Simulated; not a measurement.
# IrO2 (Pa-3): relaxation of cell and atoms with LDA

Aim: the relaxation of cell and atoms of IrO2 with LDA.

All numbers are computed with an electronic-structure code; they aren't measurements. Logs are shortened: lines on timing, memory, paths and dates and some standing lists are left out, and cuts for length are marked.

## (1) The structure

Symmetry: Pa-3, No. 205, cubic system. Conventional cell: a = 4.903 Å, b = 4.903 Å, c = 4.903 Å, α = 90.00°, β = 90.00°, γ = 90.00°. Around Ir (site symmetry -3) lie 6 O at 2.01 Å. O (site symmetry 3) has 3 Ir at 2.01 Å as nearest neighbours.

Measurements of this composition are mostly on another form, of space group No. 136.

## (2) Relaxation of cell and atoms, LDA, target pressure 20 GPa, at which the enthalpy is minimised

input.yaml reads:

```yaml
crystal:
  lattice:
    - [4.9033745779, 0.0, 0.0]
    - [0.0, 4.9033745779, 0.0]
    - [0.0, 0.0, 4.9033745779]
  atoms:
    - { symbol: Ir, position: [0.0, 0.0, 0.0] }
    - { symbol: Ir, position: [0.0, 0.5, 0.5] }
    - { symbol: Ir, position: [0.5, 0.0, 0.5] }
    - { symbol: Ir, position: [0.5, 0.5, 0.0] }
    - { symbol: O, position: [0.34986536, 0.34986536, 0.34986536] }
    - { symbol: O, position: [0.65013464, 0.84986536, 0.15013464] }
    - { symbol: O, position: [0.15013464, 0.65013464, 0.84986536] }
    - { symbol: O, position: [0.84986536, 0.15013464, 0.65013464] }
    - { symbol: O, position: [0.65013464, 0.65013464, 0.65013464] }
    - { symbol: O, position: [0.34986536, 0.15013464, 0.84986536] }
    - { symbol: O, position: [0.84986536, 0.34986536, 0.15013464] }
    - { symbol: O, position: [0.15013464, 0.84986536, 0.34986536] }
hamiltonian:
  xc: lda
  pseudopotentials: { kind: paw }
kpoints:
  mp_grid: { grid: [5, 5, 5] }
scf:
  occupations: { method: fermi_dirac, width: 0.05 }
output:
  forces: true
  stress: true
  eigenvalues: true
relax:
  f_tol: 0.01
  max_steps: 40
  cell: { stress_tol: 0.05, p_target: 20.0 }
```

Potentials or basis: built-in PAW.

Started as:

```console
$ dft run input.yaml --threads 4 --pin off --max-ram 11264MiB --backend cpu --events-out ev --progress --plain --runs-dir out
```

Log:

```text
Warning: RAYON_NUM_THREADS=4 ignored (pool sized by the plan → 4); use --threads N
Engine: dft, aarch64-unknown-linux-gnu
Pseudopotentials: kind: paw
Pseudopotential: Ir, paw, valence charge 17, recommended cutoff 420 eV (normal), Ir.paw
Pseudopotential: O, paw, valence charge 6, recommended cutoff 420 eV (normal), O.paw
Functional definition: SPW92
  exchange = slater_x
  correlation = pw_c
Crystal: 12 atoms, lattice volume = 117.892 Å³
Basis set: ecut = 420 eV, 2325 PW (Γ)
Bands: 70, of which v1, the nominal top of the filled ones, is band 58 counted from 1 (57 counted from 0)
Symmetry: 24 space group operations
Space group: Pa-3 (ITA 205), of the structure as read, at distance tolerance 4.9e-5 Å
k-points: 11 of 125
Non-local potential: Ir, projectors of the file, l = 0: 3, l = 1: 2, l = 2: 2, l = 3: 1
Non-local potential: O, projectors of the file, l = 0: 2, l = 1: 2, l = 2: 1
PAW form: soft (Blöchl's): semilocal exchange-correlation on the pseudo side does not see the compensation charge
PAW frozen core: Ir, regenerated for the run's functional, and the local potential with it (the file was generated under x = pbe(κ = 0.804, μ = 0.2195149727645171), c = pbe(β = 0.06672455060314922))
PAW frozen core: O, regenerated for the run's functional, and the local potential with it (the file was generated under x = pbe(κ = 0.804, μ = 0.2195149727645171), c = pbe(β = 0.06672455060314922))
PAW one-centre angular grid: Ir, 590 points (default); XC on 64 Gauss nodes
PAW one-centre angular grid: O, 110 points (default); XC on 64 Gauss nodes
Initial density: superposition of atomic densities (neutral atoms: chi_scale 0, normalization atom), corrected by the library's trained network
Initial wavefunctions: pseudopotential atomic-orbital guess
Functional: x = slater, c = lda
SCF iter   1: F=—  HF=-51085.548519 eV  |F-HF|=—  |Δ(HF+E_count)|=         —  Δρ=2.31e-2  dr2=5.10e-1  ethr=1.77e-3  ⟨swp⟩=5.4  Hψ=2630  notcnv=0  defer=12
preconditioner: auto → Kerker (q_TF=auto, 2.721 Å⁻¹)  [metal: Δε(μ)=0.043 eV  Ē_g=10.745 eV  σ=0.050 eV  W_gap=0.21  n_scr=32 (ndim 8)  ℏωp=31.3 eV  f_vac=0.000  D(μ)=10.52/eV (n_scr^D=122)]
SCF iter   2: F=—  HF=-51085.455242 eV  |F-HF|=—  |Δ(HF+E_count)|=   9.33e-2  Δρ=9.99e-3  dr2=1.09e-1  ethr=4.40e-4  ⟨swp⟩=2.0  Hψ=986  notcnv=0  defer=18
SCF iter   3: F=—  HF=-51085.431564 eV  |F-HF|=—  |Δ(HF+E_count)|=   2.37e-2  Δρ=1.63e-3  dr2=1.96e-3  ethr=9.39e-5  ⟨swp⟩=2.0  Hψ=1264  notcnv=0  defer=18
SCF iter   4: F=—  HF=-51085.431161 eV  |F-HF|=—  |Δ(HF+E_count)|=   4.03e-4  Δρ=1.93e-4  dr2=3.05e-5  ethr=1.69e-6  ⟨swp⟩=1.8  Hψ=1132  notcnv=0  defer=18
SCF iter   5: F=—  HF=-51085.431176 eV  |F-HF|=—  |Δ(HF+E_count)|=   1.53e-5  Δρ=4.76e-5  dr2=2.00e-6  ethr=2.63e-8  ⟨swp⟩=2.0  Hψ=1211  notcnv=0  defer=18
SCF iter   6: F=-51085.431176 eV  HF=-51085.431176 eV  |F-HF|=4.02e-8  |Δ(HF+E_count)|=   2.18e-7  Δρ=8.16e-6  dr2=8.97e-8  ethr=8.62e-11  ⟨swp⟩=9.1  Hψ=3016  notcnv=0
SCF 1 converged in 6 iterations: F = -51085.431176 eV  dr2 = 8.97e-8
relax step   1: F+E_penalty+E_count = -51085.43117628 eV  Δ(F+E_penalty+E_count) = +0.000e0 eV  max|allowed force component| = 6.347e-2 eV/Å  Δτ_max = 0.0000 Å  P = -15.333 GPa  Ω = 117.892 Å³  (6 SCF iters, dr2 threshold 1.00e-7 eV, accepted)
Crystal: 12 atoms, lattice volume = 104.842 Å³
Basis set: ecut = 420 eV, 2103 PW (Γ)
Initial density: handed on by an earlier stage of this run
Initial wavefunctions: those handed on with the density
[... 88 lines left out ...]
SCF 8 converged in 8 iterations: F = -51085.375419 eV  dr2 = 1.14e-16
relax step   8: F+E_penalty+E_count = -51085.37541855 eV  Δ(F+E_penalty+E_count) = +2.768e-3 eV  max|allowed force component| = 1.408e-4 eV/Å  Δτ_max = 0.0000 Å  P = +19.985 GPa  Ω = 106.877 Å³  stress off target by 1.51e-2 GPa  SCF on the basis re-selected at this cell (its energy is not comparable with the rows above)  (8 SCF iters)
basis re-selected at this cell: Δ(F+E_penalty+E_count) = +2.768e-3 eV, ΔP = -0.014 GPa vs the last step (what re-selecting the basis moved, of the pressure what is left beyond the Pulay correction that the steps carried, after the strain that the cell walked since its last selection, with what the two solves' SCF thresholds leave and, on support functions, any second-order correction that the steps lacked; it is no measure of the basis error at this ecutwfc). This SCF's stress stands 1.51e-2 GPa from its target on what of the cell is left free (relax.cell.stress_tol is 5.00e-2 GPa) and its largest allowed force component is 1.41e-4 eV/Å (relax.f_tol is 1.00e-2 eV/Å): within both
SCF converged after 8 iterations
Free energy (F): -51085.375419 eV
Harris-Foulkes:  -51085.375419 eV  (|F-HF|=7.28e-12)
Internal energy: -51085.298694 eV  (E = F + TS)
E sigma→0 (E₀):  -51085.337056 eV
Entropy (-TS):   -0.076725 eV (-6.394 meV/atom)
Fermi energy:    18.267456 eV
--- Per-component energies (eV) ---
  E_band       = -522.961894
  E_kinetic    = 3907.737797
  E_local      = -7174.706600  (includes V_loc(G=0)·N_el)
  E_nonlocal   = 724.392042
  E_hartree    = 2606.146216
  E_xc         = -1644.549846
  E_vxc        = -1943.950815  (∫ρ·V_xc dr)
  E_paw        = -36992.474484  (= ΣΔE_a)
  E_vpaw       = -1248.747382  (= ΣTr[D̂ρ^β])
  E_aug_tail   = 0.020632  (compensation charges beyond the density's cutoff)
  E_ewald      = -12514.286231
  E_core_change = 2.421781  (= ΣΔE_core)
  E_smearing   = -0.076725  (= −TS)
  E_closure    = 0.000000  (closes the sum)
  Σ components = -51085.375419   (vs F -51085.375419, Δ=0.00e0)
--- Forces (eV/Å), atoms counted from 1 ---
  atom   1  Ir    -0.00000000     0.00000000     0.00000000
  atom   2  Ir    -0.00000000     0.00000000    -0.00000000
  atom   3  Ir    -0.00000000    -0.00000000    -0.00000000
  atom   4  Ir    -0.00000000    -0.00000000    -0.00000000
  atom   5  O      0.00014077     0.00014077     0.00014077
  atom   6  O     -0.00014077     0.00014077    -0.00014077
  atom   7  O     -0.00014077    -0.00014077     0.00014077
  atom   8  O      0.00014077    -0.00014077    -0.00014077
  atom   9  O     -0.00014077    -0.00014077    -0.00014077
  atom  10  O      0.00014077    -0.00014077     0.00014077
  atom  11  O      0.00014077     0.00014077    -0.00014077
  atom  12  O     -0.00014077     0.00014077     0.00014077
  max |Σ_I F_I| component: 3.01e-17 eV/Å
--- Stress (GPa, compression-positive) ---
       19.984877       0.000000       0.000000
        0.000000      19.984877      -0.000000
        0.000000      -0.000000      19.984877
  P = ⅓ Tr σ = 19.9849 GPa (199.849 kbar)
--- Band table (eV; the first three rows and the last of 11) ---
  k-point 0: bands = ["-75.3133", "-75.3091", "-75.3091", "-75.3091", "-32.3580", "-32.3580", "-32.3580", "-32.3022", "-32.3022", "-32.2851", "-32.2851", "-32.2851", "-31.9106", "-31.8921", "-31.8921", "-31.8921", "-3.9872", "-2.2835", "-2.2835", "-2.2835", "-1.1146", "-1.1146", "-1.1146", "-0.1424", "8.0324", "8.0324", "8.0324", "8.5896", "8.5896", "8.5896", "9.6241", "9.6241", "11.2291", "11.2291", "11.2291", "11.8073", "11.8073", "11.8073", "11.9049", "11.9049", "14.0048", "14.0184", "14.0184", "14.0184", "14.4361", "15.3045", "15.3045", "15.3045", "15.6989", "15.6989", "15.6989", "15.7121", "15.7121", "16.1254", "16.1254", "16.1254", "16.8147", "18.3902", "18.3902", "18.3902", "19.9189", "19.9189", "19.9189", "23.1172", "23.1172", "23.4081", "23.4659", "23.4659", "23.4659", "28.4425"]
  k-point 1: bands = ["-75.3129", "-75.3095", "-75.3091", "-75.3091", "-32.3527", "-32.3525", "-32.3521", "-32.3074", "-32.3005", "-32.2903", "-32.2895", "-32.2867", "-31.9093", "-31.8942", "-31.8933", "-31.8931", "-3.7995", "-2.3171", "-2.1988", "-2.1580", "-1.3125", "-1.1871", "-1.1816", "-0.3690", "8.2297", "8.2767", "8.3558", "8.7628", "8.8783", "8.8931", "9.5076", "9.6960", "10.3646", "10.6748", "10.9214", "11.2958", "11.4199", "12.4042", "12.5074", "12.6790", "13.1147", "13.5221", "13.5269", "13.7503", "14.0617", "15.0216", "15.0689", "15.4161", "15.8483", "15.8543", "15.9112", "15.9647", "16.1306", "16.3003", "16.6292", "16.7506", "16.9438", "18.2871", "18.3019", "18.4457", "19.9875", "20.1681", "20.1792", "22.6566", "22.9620", "23.1130", "23.1558", "23.2466", "23.9905", "28.0140"]
  k-point 2: bands = ["-75.3119", "-75.3106", "-75.3091", "-75.3091", "-32.3412", "-32.3403", "-32.3384", "-32.3211", "-32.3008", "-32.2998", "-32.2961", "-32.2909", "-31.9053", "-31.8995", "-31.8950", "-31.8949", "-3.2893", "-2.6550", "-1.9998", "-1.9235", "-1.4882", "-1.3602", "-1.2368", "-0.8742", "8.6043", "8.7603", "8.8942", "9.1614", "9.1687", "9.6111", "9.7354", "9.8789", "10.0501", "10.1696", "10.2226", "10.3303", "11.4593", "11.6399", "11.8677", "12.2482", "13.2393", "13.2796", "13.4509", "13.6053", "13.8311", "14.3665", "15.2283", "15.2327", "16.0515", "16.1177", "16.3186", "16.4436", "16.5482", "16.7544", "16.8635", "17.2218", "17.5607", "18.0085", "18.0468", "18.1443", "20.5665", "20.8985", "20.9598", "21.6045", "22.2944", "22.3796", "22.7301", "22.8416", "25.3673", "26.8748"]
  k-point 10: bands = ["-75.3105", "-75.3100", "-75.3100", "-75.3100", "-32.3538", "-32.3500", "-32.3500", "-32.3467", "-32.2870", "-32.2870", "-32.2822", "-32.2822", "-31.8978", "-31.8967", "-31.8961", "-31.8961", "-2.4765", "-2.2621", "-2.1990", "-2.1990", "-1.5048", "-1.5048", "-1.4286", "-1.3346", "8.3885", "8.3885", "8.4144", "8.6408", "9.0704", "9.0704", "9.1428", "9.1428", "11.2890", "11.7039", "11.9051", "11.9051", "12.2998", "12.2998", "12.7063", "12.7063", "12.9551", "13.2926", "13.2926", "13.5110", "13.6185", "13.6185", "13.7443", "14.1249", "15.0567", "15.0567", "15.5885", "15.5885", "16.1136", "16.2604", "16.2886", "16.2886", "18.7762", "18.8578", "18.8578", "19.0047", "20.3437", "20.6385", "20.6662", "20.6662", "22.8458", "22.8458", "23.1456", "23.1456", "27.5073", "27.9994"]
--- Relaxed structure (6 steps of the walk, 6 accepted, 2 SCFs on fresh bases) ---
  F+E_penalty+E_count = -51085.37541855 eV   max|allowed force component| = 1.408e-4 eV/Å   (the final SCF, on the basis selected at the relaxed cell)
  cell:  # Å, volume = 106.8768 Å³
    - [4.745636009613935, 1.0608664110333023e-32, 1.0913603018194335e-33]
    - [1.2390149308891216e-32, 4.745636009613935, 0.0]
    - [6.419766481290785e-35, 0.0, 4.745636009613935]
  atoms:
    - { symbol: Ir, position: [-3.8971249262056166e-19, 1.741268584049318e-19, -1.547794296932725e-19] }
    - { symbol: Ir, position: [-3.89712492620561e-19, 0.5, 0.5] }
    - { symbol: Ir, position: [0.5, 1.7412685840493185e-19, 0.5] }
    - { symbol: Ir, position: [0.5, 0.5, -1.547794296932725e-19] }
    - { symbol: O, position: [0.3520542645113409, 0.3520542645113409, 0.3520542645113409] }
    - { symbol: O, position: [0.6479457354886593, 0.8520542645113408, 0.14794573548865914] }
    - { symbol: O, position: [0.14794573548865914, 0.6479457354886593, 0.8520542645113408] }
    - { symbol: O, position: [0.8520542645113408, 0.14794573548865914, 0.6479457354886593] }
    - { symbol: O, position: [0.6479457354886593, 0.6479457354886593, 0.6479457354886593] }
    - { symbol: O, position: [0.3520542645113409, 0.14794573548865914, 0.8520542645113408] }
    - { symbol: O, position: [0.8520542645113408, 0.3520542645113409, 0.14794573548865914] }
    - { symbol: O, position: [0.14794573548865914, 0.8520542645113408, 0.3520542645113409] }
```

Run time: 12 s. Hardware: 4 threads of Arm Neoverse V1, shared host; peak memory 0.5 GiB.

Results:

```
Free energy                                            : -51085.3754 eV
Relaxed volume                                         : 8.91 Å³/atom
Relaxed cell                                           : a = 4.746 Å, b = 4.746 Å, c = 4.746 Å, α = 90.00°, β = 90.00°, γ = 90.00°
Space group after relaxing (to 0.05 Å)                 : Pa-3 (No. 205)
Energy change on relaxing (the enthalpy is what falls) : +4.6 meV/atom
Ionic steps                                            : 8
Pressure after relaxing                                : 20.0 GPa
Band gap on the k mesh                                 : none (metal or under the smearing width)
```

The path:
| step | energy change (eV) | largest force (eV/Å) | volume (Å³) |
| --- | --- | --- | --- |
| 1 | 0.0000 | 0.1099 | 117.89 |
| 2 | 0.3098 | 0.0525 | 104.84 |
| 3 | -0.0581 | 0.0274 | 107.42 |
| 4 | -0.0208 | 0.0078 | 107.09 |
| 5 | -0.0188 | 0.0009 | 107.07 |
| 6 | 0.0309 | 0.0002 | 107.07 |
| 7 | 0.0530 | 0.0001 | 106.88 |
| 8 | 0.0558 | 0.0002 | 106.88 |

Final structure:
```
Ir O
1.0
     4.74564    0.00000    0.00000
     0.00000    4.74564    0.00000
     0.00000    0.00000    4.74564
Ir O
4 8
Cartesian
  0.0000 0.0000 0.0000
  0.0000 2.3728 2.3728
  2.3728 0.0000 2.3728
  2.3728 2.3728 0.0000
  1.6707 1.6707 1.6707
  3.0749 4.0435 0.7021
  0.7021 3.0749 4.0435
  4.0435 0.7021 3.0749
  3.0749 3.0749 3.0749
  1.6707 0.7021 4.0435
  4.0435 1.6707 0.7021
  0.7021 4.0435 1.6707
```

Levels at points of the mesh, in eV from the Fermi level:
| k point | band 56 | band 57 | band 58 | band 59 | band 60 | band 61 |
| --- | --- | --- | --- | --- | --- | --- |
| (0.00, 0.00, 0.00) | -2.14 | -1.45 | 0.12 | 0.12 | 0.12 | 1.65 |

Caveat: the plane-wave basis is chosen anew once the cell has moved, so the energies of steps on either side of that aren't comparable; the pressure holds a Pulay correction of +1.2 GPa for the finite cutoff; the PAW data sets come from PBE, with cores solved anew for the run's functional, which leaves a small shift of forces and pressure. The run has no spin-orbit coupling, so splittings on Ir are missing.
